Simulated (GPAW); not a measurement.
Crystal: BPO4.

```
P O B
1.0
    -2.16600    2.16600    3.32000
     2.16600   -2.16600    3.32000
     2.16600    2.16600   -3.32000
P O B
1 4 1
Direct
  0.00000 0.00000 0.00000
  0.00700 0.60900 0.87800
  0.87100 0.99300 0.60200
  0.73100 0.12900 0.12200
  0.39100 0.26900 0.39800
  0.75000 0.25000 0.50000
```

Base run:

```yaml
Program: GPAW 26.7.0
Functional: r2SCAN
Potentials_or_basis: GPAW PAW data sets (gpaw-data 1.2.1)
Cutoff: 800 eV
Basis: pw
k_mesh: 6 × 6 × 6
Occupations: fermi-dirac, width 0.05 eV
Spin: no spin polarisation
```

Its results: band gap on the k mesh 8.26 eV, indirect (least direct gap 8.48 eV).

Task: The run is repeated on the same cell with these changes: functional from r2SCAN to TB-mBJ; potentials or basis from GPAW PAW data sets (gpaw-data 1.2.1) to GPAW PAW data sets for LDA (gpaw-data 1.2.1). What comes out?

Result: Band gap on the k mesh 10.13 eV, indirect (least direct gap 10.24 eV).

Caveats: a model potential gives levels but no total energy (some runs).

Wall-clock times with 6 atoms in the input: TB-mBJ single point, 4.2 min on one thread of Arm Neoverse V2; r2SCAN band structure, 6.8 min on one thread of Intel Xeon Platinum 8488C (Sapphire Rapids). The times give a sense of scale, and aren't a controlled comparison. The hosts were shared with other jobs.
